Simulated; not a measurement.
Crystal: TaF3.

```
CELL_PARAMETERS angstrom
3.90120 0.00000 0.00000
0.00000 3.90120 0.00000
0.00000 0.00000 3.90120
ATOMIC_POSITIONS crystal
Ta 0.00000 0.00000 0.00000
F 0.00000 0.00000 0.50000
F 0.00000 0.50000 0.00000
F 0.50000 0.00000 0.00000
```

* Program: an electronic-structure code
* Task: relaxation of cell and atoms
* Functional: PBE
* Potentials or basis: built-in PAW
* Cutoff: 420 eV (not typed: the program's choice for these potentials)
* k mesh: 7 × 7 × 7
* Occupations: fermi-dirac, width 0.05 eV
* Spin: no spin polarisation
* Hubbard terms: Ta d U = 6 eV

At the start: volume 14.84 Å³/atom.

**Question.** How do energy, volume and symmetry change on relaxing?

**Answer.** It ends after 10 steps and the volume is 18.03 Å³/atom (+21.5 %); space group Pm-3m (No. 221, to 0.05 Å).

The path:
```
step  energy change (eV)  largest force (eV/Å)  volume (Å³)
   1              0.0000                0.0000        59.37
   2             -0.8176                0.0000        68.49
   3             -0.8318                0.0000        69.99
   4             -0.8315                0.0000        70.27
   5             -0.9423                0.0000        70.27
   6             -0.9512                0.0000        71.69
   7             -0.9504                0.0000        72.08
   8             -0.9571                0.0000        72.08
   9             -0.9569                0.0000        72.13
  10             -0.9571                0.0000        72.13
```

Final structure:
```xyz
4
Lattice="4.1626 0.0000 0.0000 0.0000 4.1626 0.0000 0.0000 0.0000 4.1626" Properties=species:S:1:pos:R:3 pbc="T T T"
Ta    0.0000    0.0000    0.0000
F     0.0000    0.0000    2.0813
F     0.0000    2.0813    0.0000
F     2.0813    0.0000    0.0000
```

Caveat: the electronic state changed during the relaxation; the volume moved by over 15 %; the plane-wave basis is chosen anew once the cell has moved, so the energies of steps on either side of that aren't comparable; the pressure holds a Pulay correction of +0.5 GPa for the finite cutoff; U without spin polarisation on a metal has little footing.

Time and hardware: the PBE+U cell relaxation behind this (4 atoms in its input) needed 14 s on 2 threads of Arm Neoverse V1, with a peak memory of 0.35 GiB. Launch command: `dft run input.yaml --threads 2 --pin off --max-ram 5632MiB --backend cpu --events-out ev --progress --plain --runs-dir out`. The host was shared with other jobs. The program was a development build.
